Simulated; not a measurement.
SrHg, one cell by several methods

```
CELL_PARAMETERS angstrom
3.95500 0.00000 0.00000
0.00000 3.95500 0.00000
0.00000 0.00000 3.95500
ATOMIC_POSITIONS crystal
Sr 0.50000 0.50000 0.50000
Hg 0.00000 0.00000 0.00000
```

Atom numbers follow the list: Sr1, Hg2.

The cell is COD entry 1523313, as deposited and not checked against the literature; nothing was relaxed.

Spin–orbit coupling is left out, though it moves levels of the heavy atoms by tenths of an eV or more.

Methods: DFT, PBEsol, PAW with the program's default frozen-core files, scalar-relativistic; DFT, PBEsol, all-electron LAPW, scalar-relativistic.

For PAW: a Γ-centred 8×8×8 k mesh, Fermi–Dirac smearing of 0.08 eV, cutoff 420 eV, no spin polarisation; the PAW files were made with PBE, and the program remakes their frozen cores for this functional. LAPW targets a basis error of 1 meV/atom. The runs share mesh, smearing and spin set-up. Plane-wave (PAW) pressures include the program's estimate of the Pulay term.

Stress and pressure are positive in compression.

Levels count from the Fermi level.

PAW results:

```
                      quantity     PAW
                pressure (GPa)   -0.93
highest filled level at R (eV)  -0.889
highest filled level at M (eV)  -0.017
  lowest empty level at M (eV)   1.528
highest filled level at Γ (eV)  -6.820
  lowest empty level at Γ (eV)   1.606
```

(1) What does LAPW (all electrons) give for the same quantities?

## Answers

(1) 
```json
{"quantity": "pressure (GPa)", "LAPW": "-0.93"}
{"quantity": "highest filled level at R (eV)", "LAPW": "-0.889"}
{"quantity": "highest filled level at M (eV)", "LAPW": "-0.017"}
{"quantity": "lowest empty level at M (eV)", "LAPW": "1.528"}
{"quantity": "highest filled level at Γ (eV)", "LAPW": "-6.820"}
{"quantity": "lowest empty level at Γ (eV)", "LAPW": "1.606"}
```

Of two timed runs behind this (inputs of 2 atoms), the shorter needed 13 s of wall time and the longer 27 s, on one thread of Arm Neoverse V2. Launch command: `dft run input.yaml --threads 1 --pin off --max-ram 3072MiB --backend cpu --events-out ev --progress --plain --runs-dir out`. The hosts were shared, and the program was a development build.
